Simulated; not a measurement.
The system is NiO2.

```
CELL_PARAMETERS angstrom
2.43770 -1.40705 0.00000
2.43770 1.40705 0.00000
-1.60732 0.00000 4.52531
ATOMIC_POSITIONS crystal
Ni 0.00000 0.00000 0.00000
O 0.26200 0.26200 0.76900
O 0.73800 0.73800 0.23100
```

Base run:

| Quantity | Value |
| --- | --- |
| Program | unnamed code |
| Functional | r2SCAN |
| Potentials or basis | built-in PAW |
| Cutoff | 500 eV (not typed: the program's choice for these potentials) |
| k mesh | 11 × 11 × 6 |
| Occupations | fermi-dirac, width 0.05 eV |
| Spin | collinear spin, ferromagnetic start |
| Starting moments | [1.0, 0.0, 0.0] μB |

Its results: band gap on the k mesh 1.14 eV, indirect (least direct gap 1.30 eV); pressure -18.4 GPa; net moment 0.00 μB per cell; largest force 2.226 eV/Å.

Question: The run is repeated on the same cell with these changes: functional from r2SCAN to PBEsol; cutoff from 500 eV (not typed: the program's choice for these potentials) to 420 eV (not typed: the program's choice for these potentials). What comes out?

Answer: Band gap on the k mesh 0.67 eV, indirect (least direct gap 0.82 eV); pressure -17.4 GPa; net moment 0.00 μB per cell; largest force 2.117 eV/Å.

r2SCAN gives the wider gap, since meta-GGAs in the generalised Kohn-Sham scheme recover part of the derivative discontinuity.

Caveats: the PAW data sets come from PBE, with cores solved anew for the run's functional, which leaves a small shift of forces and pressure; forces of over 1 eV/Å show positions far from the minimum, so gaps and moduli don't describe the material at rest; the starting moments weren't kept; the magnetic or orbital state may not be the lowest (some runs).

Wall-clock times with 3 atoms in the input: PBEsol band structure, 28 s; r2SCAN band structure, 52 s. They ran on one thread of Intel Xeon at 2.3 GHz. Launch command: `dft run input.yaml --threads 1 --pin off --max-ram 3584MiB --backend cpu --events-out ev --progress --plain --runs-dir out`. Each time covers all that its run computed. The hosts were shared, so the times are rough. The program was a development build.
